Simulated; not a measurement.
Crystal: NiI2.

```xyz
3
Lattice="1.9460 1.1235 6.5447 -1.9460 1.1235 6.5447 0.0000 -2.2470 6.5447" Properties=species:S:1:pos:R:3 pbc="T T T"
I     0.0000    0.0000   14.7255
I     0.0000    0.0000    4.9085
Ni    0.0000    0.0000    0.0000
```

```yaml
Program: an electronic-structure code
Task: relaxation of cell and atoms
Functional: PBEsol
Potentials_or_basis: all-electron LAPW, scalar-relativistic
Basis_error_allowed: 0.002 eV/atom
k_mesh: 8 × 8 × 8
Occupations: fermi-dirac, width 0.05 eV
Spin: collinear spin, ferromagnetic start
Starting_moments: "[0.0, 0.0, 1.0] μB"
```

At the start: volume 28.62 Å³/atom.

Problem. Where does the relaxation end?

Solution. Over 7 steps the energy falls by 59.8 meV/atom and the volume is 28.45 Å³/atom (-0.6 %); space group R-3m (No. 166, to 0.05 Å); moment 1.91 μB per cell.

Step by step:
```tsv
step	energy change (eV)	largest force (eV/Å)	volume (Å³)
1	0.0000	1.0227	85.85
2	-0.1511	0.4157	85.47
3	-0.1774	0.0965	84.39
4	-0.1789	0.0041	84.78
5	-0.1791	0.0061	85.01
6	-0.1792	0.0008	85.35
7	-0.1793	0.0008	85.35
```

Final structure:
```
I Ni
1.0
     1.93181    1.11533    6.60234
    -1.93181    1.11533    6.60234
     0.00000   -2.23066    6.60234
I Ni
2 1
Direct
  0.74156 0.74156 0.74156
  0.25844 0.25844 0.25844
  0.00000 0.00000 0.00000
```

Run time: the PBEsol cell relaxation behind this (3 atoms in its input) needed 2.5 min of wall time on 4 threads of Intel Xeon 6975P-C (Granite Rapids), with a peak memory of 0.92 GiB. Command: `dft run input.yaml --threads 4 --pin off --max-ram 12288MiB --backend cpu --events-out ev --progress --plain --runs-dir out`. The host was shared, and the program was a development build.
